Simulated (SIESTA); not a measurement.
# MnSe under changes of volume

One of the cells (25.135 Å³/atom); the others are scaled copies at fixed shape and fractional positions:

```
Se Mn
1.0
     0.00000    2.92927    2.92927
     2.92927    0.00000    2.92927
     2.92927    2.92927    0.00000
Se Mn
1 1
Cartesian
  4.3939 4.3939 4.3939
  0.0000 0.0000 0.0000
```

| Quantity | Value |
| --- | --- |
| Program | SIESTA 5.4.2 |
| Functional | PBE |
| Potentials or basis | PseudoDojo 0.4 standard (PBE files) |
| Basis | DZP (energy shift 0.002 Ry) |
| Grid cutoff | 800 Ry |
| Energy shift | 0.002 Ry |
| k mesh | 8 × 8 × 8 |
| Occupations | fermi-dirac, width 0.05 eV |
| Spin | collinear spin, ferromagnetic start |
| Starting moments | [0.0, 4.0] μB |

```tsv
volume (Å³/atom)	energy over the lowest point (meV/atom)	pressure (GPa)	moment (μB per cell)
23.164	84.77	8.7	4.86
23.656	60.37	7.1	4.89
24.149	40.68	5.7	4.92
25.135	?	?	?
25.628	4.59	2.0	4.99
26.121	0.00	0.9	4.99
```

**Question.** What does the run at 25.135 Å³/atom give?

**Answer.** Energy over the lowest point 12.78 meV/atom; pressure 3.1 GPa; moment 4.98 μB per cell.

Worked out: A Birch-Murnaghan fit of order 3 (a polynomial in V^(-2/3)) to the other rows has its minimum at 26.57 Å³/atom, just outside them, with B0 = V·E''(V) = 55 GPa (rough, since the energies scatter). It gives 12.84 meV/atom at 25.135 Å³/atom, against the run's 12.78, and -dE/dV = 3.3 GPa, against 3.1. A parabola through the other rows of the moment, of slope 0.0363 μB per Å³/atom there, gives 4.97 μB, against the run's 4.98.

Energies are extrapolated to zero smearing.

Caveats: semicore shells carry a single zeta, which can move pressures by several GPa and volumes by a few percent; the basis of atomic orbitals isn't converged, which shifts pressures, moduli and gaps; a cell with one magnetic atom can't hold antiferromagnetic order, which such compounds often take.

Timing: 6 timed runs behind this (PBE single point; inputs of 2 atoms) needed 1.8 to 2.2 min of wall time each (median 2 min), on one thread of Arm Neoverse N1. Launch command of the longest: `siesta MnSe.fdf > MnSe.out 2>&1`. The hosts were shared, so the times are rough.
